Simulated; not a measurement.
MnSe:

```
Se Mn
1.0
     0.00000    2.73429    2.73429
     2.73429    0.00000    2.73429
     2.73429    2.73429    0.00000
Se Mn
1 1
Direct
  0.50000 0.50000 0.50000
  0.00000 0.00000 0.00000
```

The cell is a database's computed one.

Program: an electronic-structure code. Alike in all runs: task density of states; potentials or basis all-electron LAPW, scalar-relativistic; spin collinear, ferromagnetic start; cell as given; k mesh 8 × 8 × 8; cutoff (eV) 232; smearing fermi-dirac 0.05 eV; basis error allowed 0.001 eV/atom.

Question: Order these runs on this cell by their pressure, lowest first.
A. level PBEsol
B. level PBEsol+U; U Mn d U = 4 eV
C. level PBEsol+U; U Mn d U = 6 eV
D. level PBEsol+U; U Mn d U = 2 eV

Answer: A (-6.2 GPa), D (-1.5 GPa), B (0.3 GPa), C (1.9 GPa).

Caveats: a cell with one magnetic atom can't hold antiferromagnetic order, which such compounds often take; the magnetic state may not be the lowest (some runs); U is the effective U less J, on atomic orbitals that reach past the spheres (some runs); semilocal functionals often make such compounds metallic where correlation or magnetic order opens a gap, which also shifts bond lengths (some runs).

Timing: 4 timed runs behind this (inputs of 2 atoms) took 8.5 to 12 s of wall time each, on 2 threads of Arm Neoverse V2. Launch command: `dft run input.yaml --threads 2 --pin off --max-ram 6144MiB --backend cpu --events-out ev --progress --plain --runs-dir out`. The hosts were shared with other jobs. The program was a development build.
